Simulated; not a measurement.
Runs of the program on CrAgS2. It takes space group R3m (No. 160, trigonal). Conventional cell: a = 3.497 Å, b = 3.497 Å, c = 20.481 Å, α = 90.00°, β = 90.00°, γ = 120.00°. Ag (site symmetry 3m) is surrounded by 4 S at 2.36 to 2.71 Å. Cr (site symmetry 3m) has 6 S at 2.39 to 2.45 Å as nearest neighbours. S (site symmetry 3m) has 3 Cr at 2.45 Å and 3 Ag at 2.71 Å as nearest neighbours. S (site symmetry 3m) is surrounded by 1 Ag at 2.36 Å and 3 Cr at 2.39 Å.

```tsv
task	level	cell	points for each segment of the path	gap on the mesh (eV)	pressure (GPa)	moment (μB)	relaxed volume (Å³/atom)	largest force (eV/Å)
relaxation of cell and atoms	PBEsol+D4	relaxed	-	-	0.0	3.00	16.99	-
relaxation of cell and atoms	RPBE+D3(BJ)	relaxed	-	-	0.0	2.90	15.30	-
relaxation of cell and atoms	RPBE+D4	relaxed	-	(a)	0.0	3.00	17.25	-
band structure	RPBE	as given	14	(b)	4.3	3.00	-	0.51
relaxation of cell and atoms	RPBE	relaxed	-	0.93	0.0	3.00	19.23	0.01
```

Alike in all rows: potentials or basis built-in PAW; spin collinear, ferromagnetic start; k mesh 9 × 9 × 9; cutoff (eV) 420; smearing fermi-dirac 0.05 eV.

Task: Estimate the missing entries.

Result: (a) 0.62; (b) 0.86.

Caveats: a cell with one magnetic atom can't hold antiferromagnetic order, which such compounds often take; the PAW data sets come from PBE, with cores solved anew for the run's functional, which leaves a small shift of forces and pressure; the plane-wave basis is chosen anew once the cell has moved, so the energies of steps on either side of that aren't comparable (some runs); odd divisions of the mesh miss points on the zone boundary, where band edges often lie, so the gap on the mesh can be too wide (some runs); the volume moved by over 15 % (some runs); the volume moved by -15 % from the deposited cell, more than functionals usually miss (some runs).

A k mesh can miss the band edges, and the runs leave out spin-orbit coupling on Ag.

Runs at the PBE level aren't shown here.

Wall-clock times with 4 atoms in the input: RPBE band structure, 29 s; PBEsol+D4 cell relaxation, 42 s; RPBE+D3(BJ) cell relaxation, 56 s; RPBE cell relaxation, 67 s; RPBE+D4 cell relaxation, 71 s. They ran on 2 threads of Intel Xeon 6975P-C (Granite Rapids) or Intel Xeon Platinum 8488C (Sapphire Rapids). Launch command: `dft run input.yaml --threads 2 --pin off --max-ram 5632MiB --backend cpu --events-out ev --progress --plain --runs-dir out`. The times give a sense of scale, and aren't a controlled comparison. The hosts were shared, so the times are rough. The program was a development build.
